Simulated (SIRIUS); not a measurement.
TaC, 2 atoms in the cell. It takes space group Fm-3m (No. 225, cubic). The conventional cell has a = 4.446 Å, b = 4.446 Å, c = 4.446 Å, α = 90.00°, β = 90.00°, γ = 90.00°. Ta (site symmetry m-3m) has 6 C at 2.22 Å as nearest neighbours. Around C (site symmetry m-3m) lie 6 Ta at 2.22 Å. 

| Item | Value |
| --- | --- |
| Program | SIRIUS 7.12.0 |
| Task | band structure |
| Functional | PBEsol |
| Potentials or basis | PseudoDojo 0.4.1 PBE standard (scalar relativistic) |
| Cutoff | 1127 eV |
| Density cutoff | 4507 eV |
| k mesh | 4 × 4 × 4 |
| Occupations | fermi-dirac, width 0.05 eV |
| Spin | no spin polarisation |
| Libxc names | ["XC_GGA_X_PBE_SOL", "XC_GGA_C_PBE_SOL"] |
| Energy tol | 1e-08 Ha |
| Density tol | 1e-06 |
| Mixer | anderson |
| Mixing beta | 0.7 |
| Max scf | 100 |
| Radial cutoff for the potentials' integrals | 6.5 bohr |

Potentials or basis: PseudoDojo 0.4.1 PBE standard (scalar relativistic).

The run is started by

```console
$ upf_to_json Ta.upf
$ upf_to_json C.upf
$ OMP_NUM_THREADS=4 sirius.scf --input=sirius.json --output=out.json --task=0
$ OMP_NUM_THREADS=4 sirius.scf --input=bands_input.json --task=2
```

Hardware: 4 threads of AMD EPYC 9R45 96-Core Processor (Zen 5) (shared host).

How long does it take, and how much memory?

Run time: 13 s on 4 threads of AMD EPYC 9R45 96-Core Processor (Zen 5), on a shared host, peak memory 0.56 GiB. Counts: scf iterations 15, k points 8, plane waves 1917, bands 16.
